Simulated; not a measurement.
# AlP (P6_3mc): notebook

Runs on AlP. Level: PBEsol. Tasks: single point, equation of state.

Program: an electronic-structure code. These are calculated values, not measurements. Logs are shortened: lines on timing, memory, paths and dates and some standing lists are left out, and cuts for length are marked.

### Step 1. Starting point

It takes space group P6_3mc (No. 186, hexagonal). Conventional cell: a = 3.863 Å, b = 3.863 Å, c = 6.341 Å, α = 90.00°, β = 90.00°, γ = 120.00°. Around P (site symmetry 3m) lie 4 Al at 2.37 to 2.38 Å. Al (site symmetry 3m) has 4 P at 2.37 to 2.38 Å as nearest neighbours.

Measurements of this composition are mostly on another form, of space group No. 216.

### Step 2. Single point, PBEsol, 19.26 Å³/atom (volume scaled by 0.94)

input.yaml

```yaml
crystal:
  lattice:
    - [3.7846140713, 0.0, 0.0]
    - [-1.8923070357, 3.2775719293, 0.0]
    - [0.0, 0.0, 6.2119896189]
  atoms:
    - { symbol: P, position: [0.6666666667, 0.3333333333, 0.874931] }
    - { symbol: P, position: [0.3333333333, 0.6666666667, 0.374931] }
    - { symbol: Al, position: [0.6666666667, 0.3333333333, 0.500069] }
    - { symbol: Al, position: [0.3333333333, 0.6666666667, 6.9e-05] }
kpoints:
  mp_grid: { grid: [8, 8, 4] }
scf:
  occupations: { method: fermi_dirac, width: 0.05 }
hamiltonian:
  xc: pbesol
  pseudopotentials: { kind: all_electron, lapw: { basis_error: 0.002 } }
output:
  forces: true
  stress: true
  eigenvalues: true
```

Potentials or basis: all-electron LAPW, scalar-relativistic.

Run with:

```
dft run input.yaml --threads 2 --pin off --max-ram 6144MiB --backend cpu --events-out ev --progress --plain --runs-dir out
```

Log:

```text
Warning: RAYON_NUM_THREADS=2 ignored (pool sized by the plan → 2); use --threads N
LAPW: plane waves up to 7.368 Å⁻¹, error target 2.0e-3 eV per atom; small_component_spin mean_spin; Al in spheres of 1.190 Å, 11 of its electrons in bands, Dirac shells []; P in spheres of 1.129 Å, 13 of its electrons in bands, Dirac shells [] (how accurate: hamiltonian.pseudopotentials.lapw.basis_error, Limitations)
Engine: dft, aarch64-unknown-linux-gnu
Pseudopotentials: kind: all_electron
Pseudopotential: P, LAPW, valence charge 13, lapw/all_electron/scalar/gaussian/P, Koelling and Harmon's equation, gaussian nucleus
Pseudopotential: Al, LAPW, valence charge 11, lapw/all_electron/scalar/gaussian/Al, Koelling and Harmon's equation, gaussian nucleus
Functional definition: PBEsol
  exchange = pbesol_x
  correlation = pbesol_c
Crystal: 4 atoms, lattice volume = 77.056 Å³
Basis set: ecut = 206.85034429244237 eV, 549 PW (Γ), exchange–correlation at level 2
Bands: 29, of which v1, the nominal top of the filled ones, is band 24 counted from 1 (23 counted from 0)
Symmetry: 12 space group operations
Space group: P63mc (ITA 186), of the structure as read, at distance tolerance 4.3e-5 Å
k-points: 30 of 256 (time reversal used)
Non-local potential: P, projectors of the file, none
Non-local potential: Al, projectors of the file, none
Initial density: superposition of atomic densities (chi_scale 0.1, normalization cell, long waves kept (reshape's long-wave potential 0.00 eV rms))
Initial wavefunctions: plane waves of lowest kinetic energy (no species holds an atomic orbital)
Functional: x = pbesol(κ = 0.804, μ = 0.12345679012345678), c = pbesol(β = 0.046)
iter 1 solved again at ethr=4.98e-3 eV; its pass at ethr=1.00e-1 eV (dr2=2.39e0 eV) is discarded
SCF iter   1: F=—  HF=-31778.818661 eV  |F-HF|=—  |Δ(HF+E_count)|=         —  Δρ=4.66e-2  dr2=2.39e0  ethr=4.98e-3  ⟨swp⟩=2.0  Hψ=6220  notcnv=0
preconditioner: auto → Resta (q_TF=auto, 2.521 Å⁻¹)  ε∞=4.3  [insulator: Δε(μ)=2.428 eV  Ē_g=9.353 eV  σ=0.050 eV  W_gap=1.00  n_scr=22 (ndim 8)  ℏωp=16.9 eV  f_vac=0.000  D(μ)=0.00/eV (n_scr^D=0)  ε∞_Penn≈4.3]
SCF iter   2: F=—  HF=-31778.227608 eV  |F-HF|=—  |Δ(HF+E_count)|=   5.91e-1  Δρ=2.52e-2  dr2=6.75e-1  ethr=4.98e-3  ⟨swp⟩=2.0  Hψ=2460  notcnv=0
iter 3 solved again at ethr=1.04e-4 eV; its pass at ethr=1.41e-3 eV (dr2=5.01e-2 eV) is discarded
SCF iter   3: F=—  HF=-31778.061988 eV  |F-HF|=—  |Δ(HF+E_count)|=   1.66e-1  Δρ=6.25e-3  dr2=4.94e-2  ethr=1.04e-4  ⟨swp⟩=2.0  Hψ=4331  notcnv=0
SCF iter   4: F=—  HF=-31778.057103 eV  |F-HF|=—  |Δ(HF+E_count)|=         —  Δρ=1.23e-3  dr2=1.55e-3  ethr=1.03e-4  ⟨swp⟩=2.2  Hψ=2466  notcnv=0
the basis was enlarged: its passes take 2.7 MiB over the memory plan, 2 of 2 planned eigensolver slots
SCF iter   5: F=—  HF=-31778.057534 eV  |F-HF|=—  |Δ(HF+E_count)|=   4.30e-4  Δρ=4.39e-4  dr2=1.80e-4  ethr=3.22e-6  ⟨swp⟩=3.0  Hψ=2390  notcnv=0
SCF iter   6: F=—  HF=-31778.057720 eV  |F-HF|=—  |Δ(HF+E_count)|=   1.86e-4  Δρ=7.87e-5  dr2=7.38e-6  ethr=3.74e-7  ⟨swp⟩=3.0  Hψ=2481  notcnv=0
SCF iter   7: F=—  HF=-31778.057724 eV  |F-HF|=—  |Δ(HF+E_count)|=   3.71e-6  Δρ=2.48e-5  dr2=6.19e-7  ethr=1.54e-8  ⟨swp⟩=3.0  Hψ=2539  notcnv=0
SCF iter   8: F=-31778.057724 eV  HF=-31778.057724 eV  |F-HF|=4.24e-8  |Δ(HF+E_count)|=   6.86e-7  Δρ=7.41e-6  dr2=4.42e-8  ethr=1.29e-9  ⟨swp⟩=3.0  Hψ=2496  notcnv=0
SCF 1 converged in 8 iterations: F = -31778.057724 eV  dr2 = 4.42e-8
SCF converged after 8 iterations
Free energy (F): -31778.057724 eV
Harris-Foulkes:  -31778.057724 eV  (|F-HF|=4.24e-8)
Internal energy: -31778.057724 eV  (E = F + TS)
E sigma→0 (E₀):  -31778.057724 eV
Fermi energy:    7.831642 eV
--- Per-component energies (eV) ---
  E_band       = -2987.023080
  E_kinetic    = 31872.453313
  E_xc         = -2220.626460
  E_electrostatic = -61429.884578  (all electrons and nuclei)
  E_smearing   = -0.000000  (= −TS)
  E_closure    = 0.000000  (closes the sum)
  E_atoms      = -31756.185555  (free atoms, spherical and without spin; not in F)
  Σ components = -31778.057724   (vs F -31778.057724, Δ=0.00e0)
  Basis errors (estimates in eV, not in F): energy 9.5e-4 per atom: plane waves 8.7e-4 (5.2e-4 summed), levels above the bands 2.4e-36, relativity 1.0e-8, radial functions 8.2e-5, core shells 2.4e-13; eigenvalues (radial functions only) 1.8e-6; not estimated: angular momenta, meshes, grids; target (lapw.basis_error) 2.0e-3; muffin-tin radii Al 1.190 Å, P 1.129 Å
--- Forces (eV/Å), atoms counted from 1 ---
  atom   1  P      0.00000000     0.00000000    -0.01050847
  atom   2  P     -0.00000000    -0.00000000    -0.01050847
  atom   3  Al     0.00000000     0.00000000     0.01049859
  atom   4  Al    -0.00000000    -0.00000000     0.01049859
  max |Σ_I F_I| component: 1.98e-5 eV/Å
--- Stress (GPa, compression-positive) ---
        5.836489      -0.000000      -0.000000
       -0.000000       5.836489      -0.000000
       -0.000000      -0.000000       5.876674
  P = ⅓ Tr σ = 5.8499 GPa (58.499 kbar)
--- Band table (eV; the first three rows and the last of 30) ---
  k-point 0: bands = ["-159.5132", "-159.5132", "-110.2397", "-110.2397", "-110.2362", "-110.2362", "-110.2362", "-110.2362", "-95.1172", "-95.1172", "-56.7966", "-56.7961", "-56.7946", "-56.7946", "-56.7945", "-56.7945", "-5.0205", "-3.1800", "0.9960", "5.9672", "5.9672", "6.8330", "6.9563", "6.9563", "9.4724", "10.6162", "11.1852", "11.1852", "11.7339"]
  k-point 1: bands = ["-159.5132", "-159.5132", "-110.2397", "-110.2397", "-110.2362", "-110.2362", "-110.2362", "-110.2362", "-95.1172", "-95.1172", "-56.7965", "-56.7961", "-56.7945", "-56.7945", "-56.7945", "-56.7945", "-4.8355", "-3.5968", "1.7691", "5.5634", "6.0893", "6.0893", "6.7836", "6.7836", "9.6940", "11.1247", "11.2818", "11.2818", "12.0065"]
  k-point 2: bands = ["-159.5132", "-159.5132", "-110.2397", "-110.2397", "-110.2362", "-110.2362", "-110.2362", "-110.2362", "-95.1172", "-95.1172", "-56.7963", "-56.7963", "-56.7945", "-56.7945", "-56.7945", "-56.7945", "-4.3119", "-4.3119", "3.5152", "3.5152", "6.4116", "6.4116", "6.4116", "6.4116", "10.3194", "10.3194", "11.6893", "11.6893", "11.6893"]
  k-point 29: bands = ["-159.5132", "-159.5132", "-110.2397", "-110.2397", "-110.2362", "-110.2362", "-110.2362", "-110.2362", "-95.1172", "-95.1172", "-56.7963", "-56.7963", "-56.7948", "-56.7948", "-56.7947", "-56.7947", "-2.6426", "-2.6426", "1.4220", "1.4220", "3.4160", "3.4160", "5.6090", "5.6090", "9.9704", "9.9704", "11.6863", "11.6863", "13.0871"]
```

It took 11 s on 2 threads of Arm Neoverse V1, shared host; peak memory 0.31 GiB.

Results:

* Free energy: -31778.0577 eV
* Pressure: 5.8 GPa
* Largest force: 0.011 eV/Å
* Band gap on the k mesh: 1.76 eV, indirect (least direct gap 2.52 eV)

### Step 3. Single point, PBEsol, 19.67 Å³/atom (volume scaled by 0.96)

input.yaml: that of step 2 with these lines changed.

```diff
@@ -2,5 +2,5 @@
   lattice:
-    - [3.7846140713, 0.0, 0.0]
-    - [-1.8923070357, 3.2775719293, 0.0]
-    - [0.0, 0.0, 6.2119896189]
+    - [3.8112671612, 0.0, 0.0]
+    - [-1.9056335806, 3.3006541822, 0.0]
+    - [0.0, 0.0, 6.2557374661]
   atoms:
```

Potentials or basis: all-electron LAPW, scalar-relativistic.

Run with:

```
dft run input.yaml --threads 2 --pin off --max-ram 6144MiB --backend cpu --events-out ev --progress --plain --runs-dir out
```

Wall time 11 s (2 threads of Arm Neoverse V1, shared host); peak memory 0.31 GiB.

It converged, with:

* Free energy: -31778.1059 eV
* Pressure: 3.6 GPa
* Largest force: 0.007 eV/Å
* Band gap on the k mesh: 1.78 eV, indirect (least direct gap 2.45 eV)

### Step 4. Single point, PBEsol, 20.08 Å³/atom (volume scaled by 0.98)

input.yaml: that of step 3 with these lines changed.

```diff
@@ -2,5 +2,5 @@
   lattice:
-    - [3.8112671612, 0.0, 0.0]
-    - [-1.9056335806, 3.3006541822, 0.0]
-    - [0.0, 0.0, 6.2557374661]
+    - [3.8375525929, 0.0, 0.0]
+    - [-1.9187762965, 3.3234180339, 0.0]
+    - [0.0, 0.0, 6.2988818465]
   atoms:
```

Run with:

```
dft run input.yaml --threads 2 --pin off --max-ram 6144MiB --backend cpu --events-out ev --progress --plain --runs-dir out
```

It took 11 s on 2 threads of Arm Neoverse V1, shared host; peak memory 0.3 GiB.

It converged, with:

```
Free energy            : -31778.1325 eV
Pressure               : 1.6 GPa
Band gap on the k mesh : 1.81 eV, indirect (least direct gap 2.38 eV)
```

### Step 5. Single point, PBEsol, 20.49 Å³/atom

input.yaml: that of step 4 with these lines changed.

```diff
@@ -2,5 +2,5 @@
   lattice:
-    - [3.8375525929, 0.0, 0.0]
-    - [-1.9187762965, 3.3234180339, 0.0]
-    - [0.0, 0.0, 6.2988818465]
+    - [3.8634827889, 0.0, 0.0]
+    - [-1.9317413945, 3.3458742423, 0.0]
+    - [0.0, 0.0, 6.34144315]
   atoms:
```

Run with:

```
dft run input.yaml --threads 2 --pin off --max-ram 6144MiB --backend cpu --events-out ev --progress --plain --runs-dir out
```

Wall time 11 s (2 threads of Arm Neoverse V1, shared host); peak memory 0.3 GiB.

The run converged. Its results:

| Item | Value |
| --- | --- |
| Free energy | -31778.1396 eV |
| Pressure | -0.2 GPa |
| Band gap on the k mesh | 1.83 eV, indirect (least direct gap 2.32 eV) |

### Step 6. Single point, PBEsol, 20.90 Å³/atom (volume scaled by 1.02)

input.yaml: that of step 5 with these lines changed.

```diff
@@ -2,5 +2,5 @@
   lattice:
-    - [3.8634827889, 0.0, 0.0]
-    - [-1.9317413945, 3.3458742423, 0.0]
-    - [0.0, 0.0, 6.34144315]
+    - [3.8890695133, 0.0, 0.0]
+    - [-1.9445347567, 3.3680329956, 0.0]
+    - [0.0, 0.0, 6.3834406862]
   atoms:
```

Potentials or basis: all-electron LAPW, scalar-relativistic.

Run with:

```
dft run input.yaml --threads 2 --pin off --max-ram 6144MiB --backend cpu --events-out ev --progress --plain --runs-dir out
```

Run time: 11 s. Hardware: 2 threads of Arm Neoverse V1, shared host; peak memory 0.3 GiB.

The run converged. Its results:

```yaml
Free_energy: -31778.1292 eV
Pressure: -1.8 GPa
Largest_force: 0.004 eV/Å
Band_gap_on_the_k_mesh: 1.84 eV, indirect (least direct gap 2.26 eV)
```

### Step 7. Single point, PBEsol, 21.31 Å³/atom (volume scaled by 1.04)

input.yaml: that of step 6 with these lines changed.

```diff
@@ -2,5 +2,5 @@
   lattice:
-    - [3.8890695133, 0.0, 0.0]
-    - [-1.9445347567, 3.3680329956, 0.0]
-    - [0.0, 0.0, 6.3834406862]
+    - [3.9143239191, 0.0, 0.0]
+    - [-1.9571619596, 3.3899039526, 0.0]
+    - [0.0, 0.0, 6.4248927612]
   atoms:
```

Run with:

```
dft run input.yaml --threads 2 --pin off --max-ram 6144MiB --backend cpu --events-out ev --progress --plain --runs-dir out
```

Wall time 11 s (2 threads of Arm Neoverse V1, shared host); peak memory 0.3 GiB.

It converged, with:

```
Free energy            : -31778.1029 eV
Pressure               : -3.3 GPa
Largest force          : 0.007 eV/Å
Band gap on the k mesh : 1.86 eV, indirect (least direct gap 2.20 eV)
```

### Step 8. Single point, PBEsol, 21.72 Å³/atom (volume scaled by 1.06)

input.yaml: that of step 7 with these lines changed.

```diff
@@ -2,5 +2,5 @@
   lattice:
-    - [3.9143239191, 0.0, 0.0]
-    - [-1.9571619596, 3.3899039526, 0.0]
-    - [0.0, 0.0, 6.4248927612]
+    - [3.9392565908, 0.0, 0.0]
+    - [-1.9696282954, 3.4114962797, 0.0]
+    - [0.0, 0.0, 6.4658167484]
   atoms:
```

Run with:

```
dft run input.yaml --threads 2 --pin off --max-ram 6144MiB --backend cpu --events-out ev --progress --plain --runs-dir out
```

Wall time 11 s (2 threads of Arm Neoverse V1, shared host); peak memory 0.3 GiB.

The run converged. Its results:

```
Free energy            : -31778.0623 eV
Pressure               : -4.6 GPa
Largest force          : 0.010 eV/Å
Band gap on the k mesh : 1.88 eV, indirect (least direct gap 2.14 eV)
```

### Step 9. Equation of state, PBEsol

Potentials or basis: all-electron LAPW, scalar-relativistic.

This step only gathers the single runs of the series.

Results:

```
Equilibrium volume                        : 20.45 Å³/atom
Bulk modulus at fixed shape and positions : 87 GPa
Pressure derivative of the bulk modulus   : 4.1
```

Energy against volume, from the lowest point:
| volume (Å³/atom) | energy (meV/atom) |
| --- | --- |
| 19.264 | 20.48 |
| 19.674 | 8.44 |
| 20.084 | 1.78 |
| 20.494 | 0.00 |
| 20.903 | 2.61 |
| 21.313 | 9.19 |
| 21.723 | 19.34 |

Caveat: the cell was scaled at fixed shape and fractional positions, which overstates the stiffness of a crystal with free parameters, most of all of layers and chains.
